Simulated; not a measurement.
RbAu under changes of volume

One of the cells (34.410 Å³/atom); the others are scaled copies at fixed shape and fractional positions:

```xyz
2
Lattice="4.0980 0.0000 0.0000 0.0000 4.0980 0.0000 0.0000 0.0000 4.0980" Properties=species:S:1:pos:R:3 pbc="T T T"
Au    0.0000    0.0000    0.0000
Rb    2.0490    2.0490    2.0490
```

```yaml
Program: an electronic-structure code
Functional: PBE
Potentials_or_basis: all-electron LAPW, scalar-relativistic
Cutoff: 142 eV (chosen from the basis error)
Basis_error_allowed: 0.0005 eV/atom
k_mesh: 7 × 7 × 7
Occupations: fermi-dirac, width 0.05 eV
Spin: no spin polarisation
```

| volume (Å³/atom) | energy over the lowest point (meV/atom) | pressure (GPa) | gap on the mesh (eV) |
| --- | --- | --- | --- |
| 32.345 | ? | ? | ? |
| 33.034 | 18.58 | 1.7 | 1.07 |
| 33.722 | 11.97 | 1.3 | 1.09 |
| 34.410 | 6.97 | 1.0 | 1.10 |
| 35.098 | 3.41 | 0.7 | 1.11 |
| 35.786 | 1.13 | 0.4 | 1.13 |
| 36.475 | 0.00 | 0.1 | 1.14 |

**Question.** What does the run at 32.345 Å³/atom give?

**Answer.** Energy over the lowest point 26.98 meV/atom; pressure 2.2 GPa; gap on the mesh 1.06 eV.

Worked out: A Birch-Murnaghan fit of order 3 (a polynomial in V^(-2/3)) to the other rows has its minimum at 36.89 Å³/atom, just outside them, with B0 = V·E''(V) = 12.0 GPa and B' = 5.0. It gives 27.01 meV/atom at 32.345 Å³/atom, against the run's 26.98, and -dE/dV = 2.2 GPa, against 2.2. A straight line through the other rows of the gap, of slope 0.692 eV per unit of ln V, extrapolates to 1.06 eV, against the run's 1.06.

Energies are extrapolated to zero smearing.

Caveats: spin-orbit coupling is left out, which moves the levels of the heavy elements; an odd mesh through Γ misses points on the zone boundary, where band edges often lie.

Timing: 7 timed runs behind this (PBE single point; inputs of 2 atoms) took 8.5 to 10 s of wall time each (median 9.3 s), on one thread of Arm Neoverse V1. Launch command: `dft run input.yaml --threads 1 --pin off --max-ram 3072MiB --backend cpu --events-out ev --progress --plain --runs-dir out`. The hosts were shared, and the program was a development build.
